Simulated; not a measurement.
Crystal: In2Pt (Damiaoite).

```
Pt In
1.0
     0.00000    3.18200    3.18200
     3.18200    0.00000    3.18200
     3.18200    3.18200    0.00000
Pt In
1 2
Direct
  0.00000 0.00000 0.00000
  0.75000 0.75000 0.75000
  0.25000 0.25000 0.25000
```

```yaml
Program: an electronic-structure code
Task: relaxation of cell and atoms
Functional: PBE
Dispersion: D4
Potentials_or_basis: built-in PAW
Cutoff: "420 eV (not typed: the program's choice for these potentials)"
k_mesh: 7 × 7 × 7
Occupations: fermi-dirac, width 0.05 eV
Spin: no spin polarisation
```

At the start: volume 21.48 Å³/atom.

Problem. How do energy, volume and symmetry change on relaxing?

Solution. It ends after 4 steps and the volume is 21.89 Å³/atom (+1.9 %); space group Fm-3m (No. 225, to 0.05 Å).

The path:
| step | energy change (eV) | largest force (eV/Å) | volume (Å³) |
| --- | --- | --- | --- |
| 1 | 0.0000 | 0.0000 | 64.44 |
| 2 | -0.0070 | 0.0000 | 65.74 |
| 3 | -0.0071 | 0.0000 | 65.66 |
| 4 | -0.0076 | 0.0000 | 65.66 |

Final structure:
```xyz
3
Lattice="0.0000 3.2020 3.2020 3.2020 0.0000 3.2020 3.2020 3.2020 0.0000" Properties=species:S:1:pos:R:3 pbc="T T T"
Pt    0.0000    0.0000    0.0000
In    4.8031    4.8031    4.8031
In    1.6010    1.6010    1.6010
```

Caveat: the plane-wave basis is chosen anew once the cell has moved, so the energies of steps on either side of that aren't comparable; pairwise dispersion overbinds metals, which lowers pressure and volume.

A run of the PBE+D4 cell relaxation behind this (3 atoms in its input) took 8 s on one thread of Intel Xeon at 2.3 GHz, with a peak memory of 0.4 GiB. Command: `dft run input.yaml --threads 1 --pin off --max-ram 3584MiB --backend cpu --events-out ev --progress --plain --runs-dir out`. The host was shared with other jobs. The program was a development build.
